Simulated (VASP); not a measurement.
Here is a VASP 6.6.1 calculation.

File INCAR:

```
  PREC = Accurate
  ENCUT = 520
  EDIFF = 1E-6
  ISMEAR = 0
  SIGMA = 0.1
  LREAL = F
  LASPH = T
  NELM = 100
  ALGO = Normal
  ISIF = 2
  LWAVE = F
  LCHARG = F
  GGA = PE
  NBANDS = 26
```

File KPOINTS:

```
Automatic mesh
0
Gamma
  6 6 6
```

Contents of POSCAR:

```
AlCu3
1.0
    0.0000000000      2.8880109880      2.8880109880
    2.8880109880      0.0000000000      2.8880109880
    2.8880109880      2.8880109880      0.0000000000
Al Cu
1 3
Direct
    0.0000000000      0.0000000000      0.0000000000
    0.5000000000      0.5000000000      0.5000000000
    0.2500000000      0.2500000000      0.2500000000
    0.7500000000      0.7500000000      0.7500000000
```

Potentials or basis: VASP PAW PBE potentials, release 64 (Al, Cu).

Launch:

```console
$ cat potpaw_PBE.64/Al/POTCAR potpaw_PBE.64/Cu/POTCAR > POTCAR
$ mpirun -np 1 vasp_std > vasp.out
```

Q: Estimate the pressure.

A: 6.5 GPa.

Q: What does it give for the band gap on the k mesh?

A: None (metal or under the smearing width).

Cost: the PBE single point behind this (4 atoms in its input) took 16 s on one MPI rank of AMD EPYC 9R45 (Zen 5). The host was shared with other jobs, which can slow a run.
